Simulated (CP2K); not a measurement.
Set up this calculation in CP2K 2026.2, as the native input.

```yaml
Task: relaxation of cell and atoms
Functional: PBEsol
Potentials_or_basis: POTENTIAL_UZH W GTH-PBE-q14, Ti GTH-PBE-q12; TZVP-MOLOPT-PBE-GTH basis
Density_cutoff: 6123 eV
k_mesh: 8 × 8 × 5
Occupations: fermi-dirac, width 0.0259 eV
Spin: no spin polarisation
SCF_solver: diagonalisation with k points
Quickstep_method: GPW
EPS_DEFAULT: 1.0E-10
EPS_SCF: 1.0E-6
MAX_SCF: 100
SCF_GUESS: ATOMIC
Mesh_centred_on_Gamma: yes
CHOLESKY: OFF
EPS_EIGVAL: 1.0E-7
MIXING_METHOD: BROYDEN_MIXING
MIXING_ALPHA: 0.4
NBUFFER: 8
NGRIDS: 5
EXTRAPOLATION: USE_PREV_P
Basis_sets: W TZVP-MOLOPT-PBE-GTH-q14, Ti TZVP-MOLOPT-PBE-GTH-q12
Potentials: W GTH-PBE-q14 of POTENTIAL_UZH, Ti GTH-PBE-q12 of POTENTIAL_UZH
ADDED_MOS: "[16]"
Optimiser: BFGS
Most_steps: 40
KEEP_SPACE_GROUP: yes
Force_threshold_eV/A: 0.05 eV/Å
PRESSURE_TOLERANCE_bar: 300 bar
Target_pressure_GPa: 0 GPa
REL_CUTOFF_Ry: 60 Ry
MIXING_BETA_1/bohr: 1.5 1/bohr
CUTOFF_of_the_grids: 450 Ry
```

The system is TiW.

```
W Ti
1.0
     2.76104    0.00000    0.00000
    -0.92118    2.60284    0.00000
     0.00000    0.00000    4.46812
W Ti
1 1
Direct
  0.50000 0.50000 0.50000
  0.00000 0.00000 0.00000
```

The cell comes from a database or a generator and needn't be the stable form of this composition.

One way to write it, as run:

tiw_vcrelax.inp

```
&GLOBAL
  PROJECT tiw_vcrelax
  RUN_TYPE CELL_OPT
  PRINT_LEVEL LOW
&END GLOBAL
&FORCE_EVAL
  METHOD QS
  STRESS_TENSOR ANALYTICAL
  &DFT
    BASIS_SET_FILE_NAME BASIS_MOLOPT_UZH
    POTENTIAL_FILE_NAME POTENTIAL_UZH
    &MGRID
      CUTOFF 450
      REL_CUTOFF 60
      NGRIDS 5
    &END MGRID
    &QS
      METHOD GPW
      EPS_DEFAULT 1.0E-10
      EXTRAPOLATION USE_PREV_P
    &END QS
    &KPOINTS
      SCHEME MONKHORST-PACK 8 8 5
      GAMMA_CENTERED T
    &END KPOINTS
    &SCF
      SCF_GUESS ATOMIC
      EPS_SCF 1.0E-6
      MAX_SCF 100
      ADDED_MOS 16
      CHOLESKY OFF
      EPS_EIGVAL 1.0E-7
      &DIAGONALIZATION ON
        ALGORITHM STANDARD
      &END DIAGONALIZATION
      &MIXING ON
        METHOD BROYDEN_MIXING
        ALPHA 0.4
        BETA 1.5
        NBUFFER 8
      &END MIXING
      &SMEAR ON
        METHOD FERMI_DIRAC
        ELECTRONIC_TEMPERATURE 300.56
      &END SMEAR
    &END SCF
    &XC
      &XC_FUNCTIONAL
        &GGA_X_PBE_SOL
        &END GGA_X_PBE_SOL
        &GGA_C_PBE_SOL
        &END GGA_C_PBE_SOL
      &END XC_FUNCTIONAL
    &END XC
    &PRINT
      &KPOINTS ON
      &END KPOINTS
      &MULLIKEN ON
        &EACH
          CELL_OPT 0
        &END EACH
        ADD_LAST NUMERIC
      &END MULLIKEN
      &MO ON
        ENERGIES T
        OCCUPATION_NUMBERS T
        &EACH
          QS_SCF 0
          CELL_OPT 0
        &END EACH
        ADD_LAST NUMERIC
      &END MO
    &END PRINT
  &END DFT
  &SUBSYS
    &CELL
      A 2.7610389490 0.0000000000 0.0000000000
      B -0.9211807480 2.6028373187 0.0000000000
      C 0.0000000000 0.0000000000 4.4681168022
      PERIODIC XYZ
    &END CELL
    &COORD
      SCALED
      W   0.5000000000 0.5000000000 0.5000000000
      Ti  0.0000000000 0.0000000000 0.0000000000
    &END COORD
    &KIND W
      BASIS_SET TZVP-MOLOPT-PBE-GTH-q14
      POTENTIAL GTH-PBE-q14
    &END KIND
    &KIND Ti
      BASIS_SET TZVP-MOLOPT-PBE-GTH-q12
      POTENTIAL GTH-PBE-q12
    &END KIND
    &PRINT
      &ATOMIC_COORDINATES ON
      &END ATOMIC_COORDINATES
      &CELL ON
      &END CELL
    &END PRINT
  &END SUBSYS
  &PRINT
    &FORCES ON
    &END FORCES
    &STRESS_TENSOR ON
    &END STRESS_TENSOR
  &END PRINT
&END FORCE_EVAL
&MOTION
  &CELL_OPT
    OPTIMIZER BFGS
    MAX_ITER 40
    MAX_FORCE [eV*angstrom^-1] 0.05
    RMS_FORCE [eV*angstrom^-1] 0.05
    MAX_DR 1.0E-2
    RMS_DR 1.0E-2
    EXTERNAL_PRESSURE [bar] 0.0
    PRESSURE_TOLERANCE [bar] 300
    KEEP_SPACE_GROUP T
  &END CELL_OPT
  &PRINT
    &TRAJECTORY ON
    &END TRAJECTORY
    &CELL ON
    &END CELL
    &FORCES ON
    &END FORCES
    &STRESS ON
    &END STRESS
    &RESTART OFF
    &END RESTART
    &RESTART_HISTORY OFF
    &END RESTART_HISTORY
  &END PRINT
&END MOTION
```

Potentials or basis: POTENTIAL_UZH W GTH-PBE-q14, Ti GTH-PBE-q12; TZVP-MOLOPT-PBE-GTH basis.

Command:

```sh
$ OMP_NUM_THREADS=1 cp2k.psmp -i tiw_vcrelax.inp -o tiw_vcrelax.out
```

It gave:

```json
{
  "Relaxed volume": "15.65 Å³/atom",
  "Relaxed cell": "a = 2.739 Å, b = 2.739 Å, c = 4.468 Å, α = 90.00°, β = 90.00°, γ = 110.97°",
  "Space group after relaxing (to 0.05 Å)": "Cmmm (No. 65)",
  "Energy gained by relaxing": "9.5 meV/atom",
  "Ionic steps": "12",
  "Pressure after relaxing": "0.0 GPa",
  "Band gap on the k mesh": "none (metal or under the smearing width)",
  "Mulliken charges": "W +0.36; Ti -0.36 e"
}
```

Caveat: Mulliken charges move with the basis; the potentials were made for another functional, which shifts forces and pressure; the basis of atomic orbitals isn't converged, which shifts pressures, moduli and gaps.

Wall time 13 min on 1 thread of Arm Neoverse V2 (shared host), peak memory 0.46 GiB.
